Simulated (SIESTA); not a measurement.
CrN: equation of state with LDA

Crystal: CrN.

```xyz
2
Lattice="0.0000 2.1999 2.1999 2.1999 0.0000 2.1999 2.1999 2.1999 0.0000" Properties=species:S:1:pos:R:3 pbc="T T T"
Cr    3.2998    3.2998    3.2998
N     0.0000    0.0000    0.0000
```

The cell comes from a database or a generator and needn't be the stable form of this composition.

* Program: SIESTA 5.4.2
* Task: equation of state
* Functional: LDA
* Potentials or basis: PseudoDojo 0.4 standard (LDA files)
* Basis: DZP (energy shift 0.003 Ry; two zetas on semicore shells)
* Grid cutoff: 800 Ry
* Energy shift: 0.003 Ry
* k mesh: 8 × 8 × 8
* Occupations: fermi-dirac, width 0.05 eV
* Spin: collinear spin, ferromagnetic start
* Starting moments: [3.0, 0.0] μB

* Equilibrium volume: 9.85 Å³/atom (rough: see the caveat)
* Bulk modulus: 262 GPa (rough)

Energy against volume, from the lowest point:
```
volume (Å³/atom)  energy (meV/atom)
          10.007               0.00
          10.220               8.47
          10.433              22.73
          10.646              42.23
          10.859              66.10
          11.072              93.67
          11.285             124.64
```

All runs of the series together: 18 min on 1 thread of Arm Neoverse V1, with other jobs on the host.

Caveat: the minimum lies near or beyond the end of the volumes run; the basis of atomic orbitals isn't converged, which shifts pressures, moduli and gaps.
